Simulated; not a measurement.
# La (P6_3/mmc): a series of runs

One crystal, La, is run at these levels: PBEsol; tasks: relaxation of cell and atoms.

All numbers are computed with an electronic-structure code; they aren't measurements. Logs are shortened: lines on timing, memory, paths and dates and some standing lists are left out, and cuts for length are marked.

## Step 1: The crystal as given

It takes space group P6_3/mmc (No. 194, hexagonal). The conventional cell has a = 3.750 Å, b = 3.750 Å, c = 6.070 Å, α = 90.00°, β = 90.00°, γ = 120.00°. Around La (site symmetry -6m2) lie 12 La at 3.73 to 3.75 Å.

This isn't the form of La at room conditions, which is double hcp.

## Step 2: Relaxation of cell and atoms, PBEsol, target pressure 5 GPa, at which the enthalpy is minimised

File input.yaml:

```yaml
crystal:
  lattice:
    - [3.75, 0.0, 0.0]
    - [-1.875, 3.2475952642, 0.0]
    - [0.0, 0.0, 6.07]
  atoms:
    - { symbol: La, position: [0.6666666667, 0.3333333333, 0.75] }
    - { symbol: La, position: [0.3333333333, 0.6666666667, 0.25] }
kpoints:
  mp_grid: { grid: [8, 8, 5] }
scf:
  occupations: { method: fermi_dirac, width: 0.05 }
hamiltonian:
  xc: pbesol
  pseudopotentials: { kind: all_electron, lapw: { basis_error: 0.001 } }
output:
  forces: true
  stress: true
relax:
  f_tol: 0.02
  max_steps: 60
  cell: { p_target: 5.0 }
```

Potentials or basis: all-electron LAPW, scalar-relativistic.

Started as:

```console
dft run input.yaml --threads 2 --pin off --max-ram 6144MiB --backend cpu --events-out ev --progress --plain --runs-dir out
```

Log:

```text
Warning: RAYON_NUM_THREADS=2 ignored (pool sized by the plan → 2); use --threads N
The last accepted step is kept in <dir> (removed where the run ends without a failure and the disk answers)
LAPW: plane waves up to 5.783 Å⁻¹, error target 1.0e-3 eV per atom; small_component_spin mean_spin; La in spheres of 1.808 Å, 27 of its electrons in bands, Dirac shells [] (how accurate: hamiltonian.pseudopotentials.lapw.basis_error, Limitations)
Engine: dft, aarch64-unknown-linux-gnu
Pseudopotentials: kind: all_electron
Pseudopotential: La, LAPW, valence charge 27, lapw/all_electron/scalar/gaussian/La, Koelling and Harmon's equation, gaussian nucleus
Functional definition: PBEsol
  exchange = pbesol_x
  correlation = pbesol_c
Crystal: 2 atoms, lattice volume = 73.923 Å³
Basis set: ecut = 127.40235108848856 eV, 245 PW (Γ), exchange–correlation at level 2
Bands: 33, of which v1, the nominal top of the filled ones, is band 27 counted from 1 (26 counted from 0)
Symmetry: 24 space group operations
Space group: P63/mmc (ITA 194), of the structure as read, at distance tolerance 4.2e-5 Å
k-points: 30 of 320
Non-local potential: La, projectors of the file, none
Initial density: superposition of atomic densities (chi_scale 0.1, normalization cell)
Initial wavefunctions: plane waves of lowest kinetic energy (no species holds an atomic orbital)
Functional: x = pbesol(κ = 0.804, μ = 0.12345679012345678), c = pbesol(β = 0.046)
iter 1 solved again at ethr=3.84e-5 eV; its pass at ethr=1.00e-1 eV (dr2=2.07e-2 eV) is discarded
SCF iter   1: F=—  HF=-462038.733000 eV  |F-HF|=—  |Δ(HF+E_count)|=         —  Δρ=4.50e-3  dr2=2.07e-2  ethr=3.84e-5  ⟨swp⟩=7.3  Hψ=6925  notcnv=0
preconditioner: auto → Kerker (q_TF=auto, 2.589 Å⁻¹)  [metal: Δε(μ)=0.042 eV  Ē_g=12.492 eV  σ=0.050 eV  W_gap=0.21  n_scr=22 (ndim 8)  ℏωp=18.3 eV  f_vac=0.000  D(μ)=4.53/eV (n_scr^D=36)]
SCF iter   2: F=—  HF=-462038.724545 eV  |F-HF|=—  |Δ(HF+E_count)|=   8.45e-3  Δρ=3.08e-3  dr2=1.02e-2  ethr=3.83e-5  ⟨swp⟩=2.9  Hψ=3413  notcnv=0
SCF iter   3: F=—  HF=-462038.723878 eV  |F-HF|=—  |Δ(HF+E_count)|=   6.68e-4  Δρ=1.62e-3  dr2=2.92e-3  ethr=1.88e-5  ⟨swp⟩=2.0  Hψ=3230  notcnv=0
SCF iter   4: F=—  HF=-462038.723538 eV  |F-HF|=—  |Δ(HF+E_count)|=   3.40e-4  Δρ=5.30e-4  dr2=3.45e-4  ethr=5.41e-6  ⟨swp⟩=2.1  Hψ=3231  notcnv=0
iter 5 solved again at ethr=4.07e-8 eV; its pass at ethr=6.39e-7 eV (dr2=2.20e-5 eV) is discarded
SCF iter   5: F=—  HF=-462038.723506 eV  |F-HF|=—  |Δ(HF+E_count)|=   3.16e-5  Δρ=1.31e-4  dr2=2.20e-5  ethr=4.07e-8  ⟨swp⟩=2.0  Hψ=5260  notcnv=0
SCF iter   6: F=—  HF=-462038.723507 eV  |F-HF|=—  |Δ(HF+E_count)|=   9.81e-7  Δρ=5.93e-5  dr2=4.62e-6  ethr=4.07e-8  ⟨swp⟩=2.0  Hψ=3227  notcnv=0
SCF iter   7: F=—  HF=-462038.723508 eV  |F-HF|=—  |Δ(HF+E_count)|=   1.93e-7  Δρ=1.31e-5  dr2=2.48e-7  ethr=8.56e-9  ⟨swp⟩=2.0  Hψ=3227  notcnv=0
[... 47 lines left out ...]
iter 1 solved again at ethr=1.28e-8 eV; its pass at ethr=1.00e-1 eV (dr2=6.93e-6 eV) is discarded
SCF iter   1: F=—  HF=-462038.595068 eV  |F-HF|=—  |Δ(HF+E_count)|=         —  Δρ=1.02e-4  dr2=1.05e-5  ethr=1.28e-8  ⟨swp⟩=8.2  Hψ=6573  notcnv=0
preconditioner: auto → Kerker (q_TF=auto, 2.690 Å⁻¹)  [metal: Δε(μ)=0.038 eV  Ē_g=12.586 eV  σ=0.050 eV  W_gap=0.18  n_scr=22 (ndim 8)  ℏωp=20.6 eV  f_vac=0.000  D(μ)=2.90/eV (n_scr^D=22)]
SCF iter   2: F=—  HF=-462038.595064 eV  |F-HF|=—  |Δ(HF+E_count)|=   4.82e-6  Δρ=6.67e-5  dr2=4.52e-6  ethr=1.28e-8  ⟨swp⟩=2.3  Hψ=3235  notcnv=0
SCF iter   3: F=—  HF=-462038.595063 eV  |F-HF|=—  |Δ(HF+E_count)|=   1.05e-6  Δρ=3.06e-5  dr2=9.62e-7  ethr=8.37e-9  ⟨swp⟩=2.0  Hψ=3227  notcnv=0
SCF iter   4: F=—  HF=-462038.595062 eV  |F-HF|=—  |Δ(HF+E_count)|=   2.02e-7  Δρ=1.20e-5  dr2=1.45e-7  ethr=1.78e-9  ⟨swp⟩=2.0  Hψ=3228  notcnv=0
iter 5 solved again at ethr=3.32e-12 eV; its pass at ethr=2.69e-10 eV (dr2=1.79e-9 eV) is discarded
SCF iter   5: F=-462038.595062 eV  HF=-462038.595062 eV  |F-HF|=7.57e-10  |Δ(HF+E_count)|=   3.75e-8  Δρ=1.64e-6  dr2=1.79e-9  ethr=3.32e-12  ⟨swp⟩=2.7  Hψ=5311  notcnv=0
SCF 5 converged in 5 iterations: F = -462038.595062 eV  dr2 = 1.79e-9
relax step   5: F+E_penalty+E_count = -462038.59506233 eV  Δ(F+E_penalty+E_count) = +4.609e-3 eV  max|allowed force component| = 8.789e-17 eV/Å  Δτ_max = 0.0000 Å  P = +4.994 GPa  Ω = 58.771 Å³  (5 SCF iters, accepted)
iter 1 solved again at ethr=3.25e-8 eV; its pass at ethr=1.00e-1 eV (dr2=1.75e-5 eV) is discarded
SCF iter   1: F=—  HF=-462038.595064 eV  |F-HF|=—  |Δ(HF+E_count)|=         —  Δρ=2.08e-6  dr2=9.31e-10  ethr=3.25e-8  ⟨swp⟩=11.3  Hψ=7192  notcnv=0
SCF iter   2: F=-462038.595063 eV  HF=-462038.595063 eV  |F-HF|=1.98e-9  |Δ(HF+E_count)|=   1.19e-6  Δρ=1.28e-6  dr2=4.37e-10  ethr=5.38e-12 (applied; sched 1.72e-12)  ⟨swp⟩=3.9  Hψ=3991  notcnv=0
SCF 6 converged in 2 iterations: F = -462038.595063 eV  dr2 = 4.37e-10
relax step   6: F+E_penalty+E_count = -462038.59506310 eV  Δ(F+E_penalty+E_count) = -7.611e-7 eV  max|allowed force component| = 8.789e-17 eV/Å  Δτ_max = 0.0000 Å  P = +4.994 GPa  Ω = 58.771 Å³  stress off target by 2.36e-2 GPa  SCF on the basis re-selected at this cell (its energy is not comparable with the rows above)  (2 SCF iters)
basis re-selected at this cell: Δ(F+E_penalty+E_count) = -7.611e-7 eV, ΔP = +0.000 GPa vs the last step (what re-selecting the basis moved, after the strain that the cell walked since its last selection, with what the two solves' SCF thresholds leave and, on support functions, any second-order correction that the steps lacked; it is no measure of the basis error at this ecutwfc). This SCF's stress stands 2.36e-2 GPa from its target on what of the cell is left free (relax.cell.stress_tol is 5.00e-2 GPa) and its largest allowed force component is 8.79e-17 eV/Å (relax.f_tol is 2.00e-2 eV/Å): within both
SCF converged after 2 iterations
Free energy (F): -462038.595063 eV
Harris-Foulkes:  -462038.595063 eV  (|F-HF|=1.98e-9)
Internal energy: -462038.569864 eV  (E = F + TS)
E sigma→0 (E₀):  -462038.582464 eV
Entropy (-TS):   -0.025199 eV (-12.599 meV/atom)
Fermi energy:    18.016128 eV
--- Per-component energies (eV) ---
  E_band       = -3590.093773
  E_kinetic    = 493432.865429
  E_xc         = -10925.860285
  E_electrostatic = -944545.575008  (all electrons and nuclei)
  E_smearing   = -0.025199  (= −TS)
  E_closure    = 0.000000  (closes the sum)
  E_atoms      = -462028.185334  (free atoms, spherical and without spin; not in F)
  Σ components = -462038.595063   (vs F -462038.595063, Δ=0.00e0)
  Basis errors (estimates in eV, not in F): energy 2.3e-4 per atom: plane waves 2.1e-4 (1.1e-4 summed), levels above the bands 4.5e-18, relativity 1.3e-8, radial functions 1.1e-5, core shells 2.8e-6; eigenvalues (radial functions only) 3.1e-7; not estimated: angular momenta, meshes, grids; target (lapw.basis_error) 1.0e-3; muffin-tin radii La 1.675 Å
--- Forces (eV/Å), atoms counted from 1 ---
  atom   1  La     0.00000000     0.00000000    -0.00000000
  atom   2  La     0.00000000    -0.00000000     0.00000000
  max |Σ_I F_I| component: 9.25e-18 eV/Å
--- Stress (GPa, compression-positive) ---
        4.979786       0.000000       0.000000
        0.000000       4.979786      -0.000000
        0.000000      -0.000000       5.023554
  P = ⅓ Tr σ = 4.9944 GPa (49.944 kbar)
--- Relaxed structure (5 steps of the walk, 5 accepted, 1 SCFs on fresh bases) ---
  F+E_penalty+E_count = -462038.59506310 eV   max|allowed force component| = 8.789e-17 eV/Å   (the final SCF, on the basis selected at the relaxed cell)
  cell:  # Å, volume = 58.7708 Å³
    - [3.4519366100433118, -4.588948666488295e-34, 3.671158933190635e-33]
    - [-1.7259683050216559, 2.9894647965510455, -5.6110182823448255e-33]
    - [9.656371713923348e-33, -7.427978241479498e-33, 5.695155143115871]
  atoms:
    - { symbol: La, position: [0.6666666666666667, 0.33333333333333337, 0.7499999999999999] }
    - { symbol: La, position: [0.33333333333333337, 0.6666666666666667, 0.25] }
```

It took 23 s on 2 threads of Arm Neoverse V1, shared host; peak memory 0.29 GiB.

What came out:

```yaml
Free_energy: -462038.5951 eV
Relaxed_volume: 29.39 Å³/atom
Relaxed_cell: a = 3.452 Å, b = 3.452 Å, c = 5.695 Å, α = 90.00°, β = 90.00°, γ = 120.00°
Space_group_after_relaxing_to_0.05_Å: P6_3/mmc (No. 194)
Energy_change_on_relaxing_the_enthalpy_is_what_falls: +64.2 meV/atom
Ionic_steps: 6
Pressure_after_relaxing: 5.0 GPa
```

Step by step:
```
step  energy change (eV)  largest force (eV/Å)  volume (Å³)
   1              0.0000                0.0000        73.92
   2              0.0158                0.0000        64.04
   3              0.1580                0.0000        57.88
   4              0.1238                0.0000        58.92
   5              0.1284                0.0000        58.77
   6              0.1284                0.0000        58.77
```

Final structure:
```
La
1.0
     3.45194    0.00000    0.00000
    -1.72597    2.98946    0.00000
     0.00000    0.00000    5.69516
La
2
Direct
  0.66667 0.33333 0.75000
  0.33333 0.66667 0.25000
```

Caveat: the volume moved by over 15 %.

## Step 3: Relaxation of cell and atoms, PBEsol, target pressure 10 GPa, at which the enthalpy is minimised

input.yaml, as its differences from that of step 2:

```diff
@@ -21,2 +21,2 @@
   max_steps: 60
-  cell: { p_target: 5.0 }
+  cell: { p_target: 10.0 }
```

Potentials or basis: all-electron LAPW, scalar-relativistic.

Started as:

```console
dft run input.yaml --threads 2 --pin off --max-ram 6144MiB --backend cpu --events-out ev --progress --plain --runs-dir out
```

Log:

```text
Warning: RAYON_NUM_THREADS=2 ignored (pool sized by the plan → 2); use --threads N
The last accepted step is kept in <dir> (removed where the run ends without a failure and the disk answers)
LAPW: plane waves up to 5.783 Å⁻¹, error target 1.0e-3 eV per atom; small_component_spin mean_spin; La in spheres of 1.808 Å, 27 of its electrons in bands, Dirac shells [] (how accurate: hamiltonian.pseudopotentials.lapw.basis_error, Limitations)
Engine: dft, aarch64-unknown-linux-gnu
Pseudopotentials: kind: all_electron
Pseudopotential: La, LAPW, valence charge 27, lapw/all_electron/scalar/gaussian/La, Koelling and Harmon's equation, gaussian nucleus
Functional definition: PBEsol
  exchange = pbesol_x
  correlation = pbesol_c
Crystal: 2 atoms, lattice volume = 73.923 Å³
Basis set: ecut = 127.40235108848856 eV, 245 PW (Γ), exchange–correlation at level 2
Bands: 33, of which v1, the nominal top of the filled ones, is band 27 counted from 1 (26 counted from 0)
Symmetry: 24 space group operations
Space group: P63/mmc (ITA 194), of the structure as read, at distance tolerance 4.2e-5 Å
k-points: 30 of 320
Non-local potential: La, projectors of the file, none
Initial density: superposition of atomic densities (chi_scale 0.1, normalization cell)
Initial wavefunctions: plane waves of lowest kinetic energy (no species holds an atomic orbital)
Functional: x = pbesol(κ = 0.804, μ = 0.12345679012345678), c = pbesol(β = 0.046)
iter 1 solved again at ethr=3.84e-5 eV; its pass at ethr=1.00e-1 eV (dr2=2.07e-2 eV) is discarded
SCF iter   1: F=—  HF=-462038.733000 eV  |F-HF|=—  |Δ(HF+E_count)|=         —  Δρ=4.50e-3  dr2=2.07e-2  ethr=3.84e-5  ⟨swp⟩=7.3  Hψ=6925  notcnv=0
preconditioner: auto → Kerker (q_TF=auto, 2.589 Å⁻¹)  [metal: Δε(μ)=0.042 eV  Ē_g=12.492 eV  σ=0.050 eV  W_gap=0.21  n_scr=22 (ndim 8)  ℏωp=18.3 eV  f_vac=0.000  D(μ)=4.53/eV (n_scr^D=36)]
SCF iter   2: F=—  HF=-462038.724545 eV  |F-HF|=—  |Δ(HF+E_count)|=   8.45e-3  Δρ=3.08e-3  dr2=1.02e-2  ethr=3.83e-5  ⟨swp⟩=2.9  Hψ=3413  notcnv=0
SCF iter   3: F=—  HF=-462038.723878 eV  |F-HF|=—  |Δ(HF+E_count)|=   6.68e-4  Δρ=1.62e-3  dr2=2.92e-3  ethr=1.88e-5  ⟨swp⟩=2.0  Hψ=3230  notcnv=0
SCF iter   4: F=—  HF=-462038.723538 eV  |F-HF|=—  |Δ(HF+E_count)|=   3.40e-4  Δρ=5.30e-4  dr2=3.45e-4  ethr=5.41e-6  ⟨swp⟩=2.1  Hψ=3231  notcnv=0
iter 5 solved again at ethr=4.07e-8 eV; its pass at ethr=6.39e-7 eV (dr2=2.20e-5 eV) is discarded
SCF iter   5: F=—  HF=-462038.723506 eV  |F-HF|=—  |Δ(HF+E_count)|=   3.16e-5  Δρ=1.31e-4  dr2=2.20e-5  ethr=4.07e-8  ⟨swp⟩=2.0  Hψ=5260  notcnv=0
SCF iter   6: F=—  HF=-462038.723507 eV  |F-HF|=—  |Δ(HF+E_count)|=   9.81e-7  Δρ=5.93e-5  dr2=4.62e-6  ethr=4.07e-8  ⟨swp⟩=2.0  Hψ=3227  notcnv=0
SCF iter   7: F=—  HF=-462038.723508 eV  |F-HF|=—  |Δ(HF+E_count)|=   1.93e-7  Δρ=1.31e-5  dr2=2.48e-7  ethr=8.56e-9  ⟨swp⟩=2.0  Hψ=3227  notcnv=0
SCF iter   8: F=-462038.723508 eV  HF=-462038.723508 eV  |F-HF|=2.91e-10  |Δ(HF+E_count)|=   1.26e-8  Δρ=4.41e-6  dr2=1.60e-8  ethr=4.60e-10  ⟨swp⟩=2.0  Hψ=3227  notcnv=0
SCF 1 converged in 8 iterations: F = -462038.723508 eV  dr2 = 1.60e-8
relax step   1: F+E_penalty+E_count = -462038.72350758 eV  Δ(F+E_penalty+E_count) = +0.000e0 eV  max|allowed force component| = 6.939e-17 eV/Å  Δτ_max = 0.0000 Å  P = -1.442 GPa  Ω = 73.923 Å³  (8 SCF iters, accepted)
Crystal: 2 atoms, lattice volume = 63.828 Å³
Basis set: ecut = 140.50554055819222 eV, 245 PW (Γ), exchange–correlation at level 2
Initial density: handed on by an earlier stage of this run
Initial wavefunctions: those handed on with the density
iter 1 solved again at ethr=2.16e-6 eV; its pass at ethr=1.00e-1 eV (dr2=1.17e-3 eV) is discarded
SCF iter   1: F=—  HF=-462038.706589 eV  |F-HF|=—  |Δ(HF+E_count)|=         —  Δρ=1.37e-3  dr2=1.89e-3  ethr=2.16e-6  ⟨swp⟩=8.2  Hψ=6391  notcnv=0
[... 56 lines left out ...]
iter 4 solved again at ethr=4.15e-10 eV; its pass at ethr=1.35e-8 eV (dr2=2.24e-7 eV) is discarded
SCF iter   4: F=—  HF=-462038.290150 eV  |F-HF|=—  |Δ(HF+E_count)|=   8.52e-7  Δρ=1.69e-5  dr2=2.23e-7  ethr=4.15e-10  ⟨swp⟩=2.0  Hψ=5263  notcnv=0
SCF iter   5: F=-462038.290149 eV  HF=-462038.290149 eV  |F-HF|=8.79e-9  |Δ(HF+E_count)|=   6.02e-7  Δρ=7.52e-6  dr2=3.29e-8  ethr=4.13e-10  ⟨swp⟩=3.0  Hψ=3322  notcnv=0
SCF 6 converged in 5 iterations: F = -462038.290149 eV  dr2 = 3.29e-8
relax step   6: F+E_penalty+E_count = -462038.29014903 eV  Δ(F+E_penalty+E_count) = +1.766e-3 eV  max|allowed force component| = 1.480e-16 eV/Å  Δτ_max = 0.0000 Å  P = +9.969 GPa  Ω = 52.136 Å³  (5 SCF iters, accepted)
Crystal: 2 atoms, lattice volume = 52.092 Å³
Basis set: ecut = 160.88523543858665 eV, 245 PW (Γ), exchange–correlation at level 2
iter 1 solved again at ethr=2.81e-9 eV; its pass at ethr=1.00e-1 eV (dr2=1.52e-6 eV) is discarded
SCF iter   1: F=—  HF=-462038.287447 eV  |F-HF|=—  |Δ(HF+E_count)|=         —  Δρ=1.03e-4  dr2=8.95e-6  ethr=2.81e-9  ⟨swp⟩=11.2  Hψ=7139  notcnv=0
eigensolver tolerance schedule calibrated: the retry pair's looser diagonalisation under-reported the residual by θ = 0.83 (0.11/decade); ethr = c·dr2/N_el runs at the constant in force after the calibration composes with the one it found (an armed cap, an earlier calibration), c = 8.3e-2
preconditioner: auto → Kerker (q_TF=auto, 2.745 Å⁻¹)  [metal: Δε(μ)=0.048 eV  Ē_g=12.679 eV  σ=0.050 eV  W_gap=0.23  n_scr=22 (ndim 8)  ℏωp=21.8 eV  f_vac=0.000  D(μ)=2.96/eV (n_scr^D=34)]
SCF iter   2: F=—  HF=-462038.287444 eV  |F-HF|=—  |Δ(HF+E_count)|=   2.66e-6  Δρ=6.65e-5  dr2=3.74e-6  ethr=2.81e-9  ⟨swp⟩=3.0  Hψ=3322  notcnv=0
SCF iter   3: F=—  HF=-462038.287443 eV  |F-HF|=—  |Δ(HF+E_count)|=   1.02e-6  Δρ=2.38e-5  dr2=4.90e-7  ethr=2.81e-9  ⟨swp⟩=3.0  Hψ=3307  notcnv=0
SCF iter   4: F=-462038.287443 eV  HF=-462038.287443 eV  |F-HF|=1.12e-7  |Δ(HF+E_count)|=   6.03e-8  Δρ=9.07e-6  dr2=7.17e-8  ethr=7.50e-10  ⟨swp⟩=2.4  Hψ=3242  notcnv=0
SCF 7 converged in 4 iterations: F = -462038.287443 eV  dr2 = 7.17e-8
relax step   7: F+E_penalty+E_count = -462038.28744295 eV  Δ(F+E_penalty+E_count) = +2.706e-3 eV  max|allowed force component| = 1.480e-16 eV/Å  Δτ_max = 0.0000 Å  P = +9.997 GPa  Ω = 52.092 Å³  (4 SCF iters, accepted)
iter 1 solved again at ethr=1.57e-8 eV; its pass at ethr=1.00e-1 eV (dr2=8.47e-6 eV) is discarded
SCF iter   1: F=—  HF=-462038.287469 eV  |F-HF|=—  |Δ(HF+E_count)|=         —  Δρ=1.30e-5  dr2=6.78e-8  ethr=1.57e-8  ⟨swp⟩=13.0  Hψ=7894  notcnv=0
preconditioner: auto → Kerker (q_TF=auto, 2.745 Å⁻¹)  [metal: Δε(μ)=0.048 eV  Ē_g=12.679 eV  σ=0.050 eV  W_gap=0.24  n_scr=22 (ndim 8)  ℏωp=21.8 eV  f_vac=0.000  D(μ)=2.96/eV (n_scr^D=34)]
SCF iter   2: F=-462038.287468 eV  HF=-462038.287468 eV  |F-HF|=6.29e-9  |Δ(HF+E_count)|=   3.22e-7  Δρ=7.60e-6  dr2=2.85e-8  ethr=1.26e-10  ⟨swp⟩=3.0  Hψ=3318  notcnv=0
SCF 8 converged in 2 iterations: F = -462038.287468 eV  dr2 = 2.85e-8
relax step   8: F+E_penalty+E_count = -462038.28746833 eV  Δ(F+E_penalty+E_count) = -2.538e-5 eV  max|allowed force component| = 1.480e-16 eV/Å  Δτ_max = 0.0000 Å  P = +9.996 GPa  Ω = 52.092 Å³  stress off target by 4.35e-3 GPa  SCF on the basis re-selected at this cell (its energy is not comparable with the rows above)  (2 SCF iters)
basis re-selected at this cell: Δ(F+E_penalty+E_count) = -2.538e-5 eV, ΔP = -0.000 GPa vs the last step (what re-selecting the basis moved, after the strain that the cell walked since its last selection, with what the two solves' SCF thresholds leave and, on support functions, any second-order correction that the steps lacked; it is no measure of the basis error at this ecutwfc). This SCF's stress stands 4.35e-3 GPa from its target on what of the cell is left free (relax.cell.stress_tol is 5.00e-2 GPa) and its largest allowed force component is 1.48e-16 eV/Å (relax.f_tol is 2.00e-2 eV/Å): within both
SCF converged after 2 iterations
Free energy (F): -462038.287468 eV
Harris-Foulkes:  -462038.287468 eV  (|F-HF|=6.29e-9)
Internal energy: -462038.263356 eV  (E = F + TS)
E sigma→0 (E₀):  -462038.275412 eV
Entropy (-TS):   -0.024112 eV (-12.056 meV/atom)
Fermi energy:    20.516099 eV
--- Per-component energies (eV) ---
  E_band       = -3443.552514
  E_kinetic    = 493435.679408
  E_xc         = -10929.257354
  E_electrostatic = -944544.685410  (all electrons and nuclei)
  E_smearing   = -0.024112  (= −TS)
  E_closure    = 0.000000  (closes the sum)
  E_atoms      = -462028.185334  (free atoms, spherical and without spin; not in F)
  Σ components = -462038.287468   (vs F -462038.287468, Δ=0.00e0)
  Basis errors (estimates in eV, not in F): energy 2.8e-4 per atom: plane waves 2.6e-4 (1.3e-4 summed), levels above the bands 3.4e-19, relativity 1.5e-8, radial functions 1.3e-5, core shells 8.1e-6; eigenvalues (radial functions only) 3.2e-7; not estimated: angular momenta, meshes, grids; target (lapw.basis_error) 1.0e-3; muffin-tin radii La 1.609 Å
--- Forces (eV/Å), atoms counted from 1 ---
  atom   1  La    -0.00000000     0.00000000    -0.00000000
  atom   2  La    -0.00000000    -0.00000000     0.00000000
  max |Σ_I F_I| component: 1.02e-16 eV/Å
--- Stress (GPa, compression-positive) ---
        9.995653      -0.000000       0.000000
       -0.000000       9.995653       0.000000
        0.000000       0.000000       9.997584
  P = ⅓ Tr σ = 9.9963 GPa (99.963 kbar)
--- Relaxed structure (7 steps of the walk, 7 accepted, 1 SCFs on fresh bases) ---
  F+E_penalty+E_count = -462038.28746833 eV   max|allowed force component| = 1.480e-16 eV/Å   (the final SCF, on the basis selected at the relaxed cell)
  cell:  # Å, volume = 52.0923 Å³
    - [3.289322538196546, -1.279169440783612e-32, 2.3633085632414718e-32]
    - [-1.644661269098273, 2.8486368793189185, -1.1021713591839041e-32]
    - [3.0083311877991964e-32, -4.456786944887699e-33, 5.559428936019295]
  atoms:
    - { symbol: La, position: [0.6666666666666666, 0.3333333333333333, 0.7499999999999999] }
    - { symbol: La, position: [0.3333333333333333, 0.6666666666666666, 0.25] }
```

It took 28 s on 2 threads of Arm Neoverse V1, shared host; peak memory 0.29 GiB.

Results:

- Free energy: -462038.2875 eV
- Relaxed volume: 26.05 Å³/atom
- Relaxed cell: a = 3.289 Å, b = 3.289 Å, c = 5.559 Å, α = 90.00°, β = 90.00°, γ = 120.00°
- Space group after relaxing (to 0.05 Å): P6_3/mmc (No. 194)
- Energy change on relaxing (the enthalpy is what falls): +218.0 meV/atom
- Ionic steps: 8
- Pressure after relaxing: 10.0 GPa

The path:
```
step  energy change (eV)  largest force (eV/Å)  volume (Å³)
   1              0.0000                0.0000        73.92
   2              0.0185                0.0000        63.83
   3              0.2754                0.0000        55.05
   4              0.4485                0.0000        51.92
   5              0.4316                0.0000        52.17
   6              0.4334                0.0000        52.14
   7              0.4361                0.0000        52.09
   8              0.4360                0.0000        52.09
```

Final structure:
```
CELL_PARAMETERS angstrom
3.28932 0.00000 0.00000
-1.64466 2.84864 0.00000
0.00000 0.00000 5.55943
ATOMIC_POSITIONS crystal
La 0.66667 0.33333 0.75000
La 0.33333 0.66667 0.25000
```

Caveat: the volume moved by over 15 %. Spin-orbit coupling is left out, which matters for the levels of La.

(Continued in part 2 of 2.)
